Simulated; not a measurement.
Cs2O, DFT, LDA, all-electron PAW with datasets made for the crystal, scalar-relativistic, run on 1 thread of Intel(R) Xeon(R) Processor @ 2.50GHz (Skylake/Cascade Lake) on a shared host.

The cell is COD entry 9009127, as deposited and not checked against the literature; nothing was relaxed. The listed cell was then made from it by scaling, straining or moving an atom.

Command: `dft run input.yaml --threads 1 --pin off --max-ram 4096MiB --backend cpu --events-out ev --progress --plain --runs-dir out`

```yaml
crystal:
  lattice:
    - [2.0845583658, 1.2035203336, 6.2007800682]
    - [-2.0845583658, 1.2035203336, 6.2007800682]
    - [0.0, -2.4070406673, 6.2007800682]
  atoms:
    - { symbol: Cs, position: [0.256, 0.256, 0.256] }
    - { symbol: Cs, position: [0.744, 0.744, 0.744] }
    - { symbol: O, position: [0.0, 0.0, 0.0] }
kpoints:
  mp_grid: { grid: [8, 8, 8] }
scf:
  occupations: { method: fermi_dirac, width: 0.03 }
hamiltonian:
  xc: lda
  pseudopotentials: { kind: all_electron, datasets: crystal }
output:
  forces: true
  stress: true
  eigenvalues: true
  efg: { contact_densities: true }
```

How large is the problem that the program sets up?

65 irreducible k-points, 663 plane waves at Γ, 16 bands.

About how long does it take, and how much memory does it use?

43 s of wall time for 13 SCF iterations, with a peak of 0.63 GiB. Times on shared machines scatter by tens of per cent.

And the same cell and mesh by PAW with the default files, asked for forces, stress, eigenvalues, efg, on the same hardware?

17 s, peak memory 0.46 GiB.
